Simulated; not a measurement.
## MoPt under changes of volume

One of the cells (15.605 Å³/atom); the others are scaled copies at fixed shape and fractional positions:

```
CELL_PARAMETERS angstrom
2.82147 0.00000 0.00000
-1.41074 2.44347 0.00000
0.00000 0.00000 4.52709
ATOMIC_POSITIONS crystal
Pt 0.33333 0.66667 0.50000
Mo 0.66667 0.33333 0.00000
```

The cell comes from a database or a generator and needn't be the stable form of this composition.

```yaml
Program: an electronic-structure code
Functional: r2SCAN
Potentials_or_basis: built-in PAW
Cutoff: "500 eV (not typed: the program's choice for these potentials)"
k_mesh: 11 × 11 × 6
Occupations: fermi-dirac, width 0.05 eV
Spin: no spin polarisation
```

| volume (Å³/atom) | energy over the lowest point (meV/atom) | pressure (GPa) |
| --- | --- | --- |
| 14.669 | 19.44 | 11.7 |
| 14.981 | 3.45 | 4.9 |
| 15.293 | 0.00 | -1.2 |
| 15.605 | 7.68 | -6.5 |
| 15.917 | 25.26 | -11.3 |
| 16.230 | ? | ? |
| 16.542 | 85.74 | -19.3 |

**Question.** What does the run at 16.230 Å³/atom give?

**Answer.** Energy over the lowest point 51.60 meV/atom; pressure -15.6 GPa.

Worked out: A Birch-Murnaghan fit of order 3 (a polynomial in V^(-2/3)) to the other rows has its minimum at 15.23 Å³/atom with B0 = V·E''(V) = 286 GPa and B' = 4.9 at fixed shape and positions, which overstates the stiffness. It gives 51.66 meV/atom at 16.230 Å³/atom, against the run's 51.60, and -dE/dV = -15.6 GPa, against -15.6.

Energies are extrapolated to zero smearing.

Caveats: the PAW data sets come from PBE, with cores solved anew for the run's functional, which leaves a small shift of forces and pressure.

Timing: 7 timed runs behind this (r2SCAN single point; inputs of 2 atoms) took 4.7 to 7.1 s of wall time each (median 5.5 s), on 2 threads of Arm Neoverse V1. Launch command: `dft run input.yaml --threads 2 --pin off --max-ram 5632MiB --backend cpu --events-out ev --progress --plain --runs-dir out`. The hosts were shared with other jobs. The program was a development build.
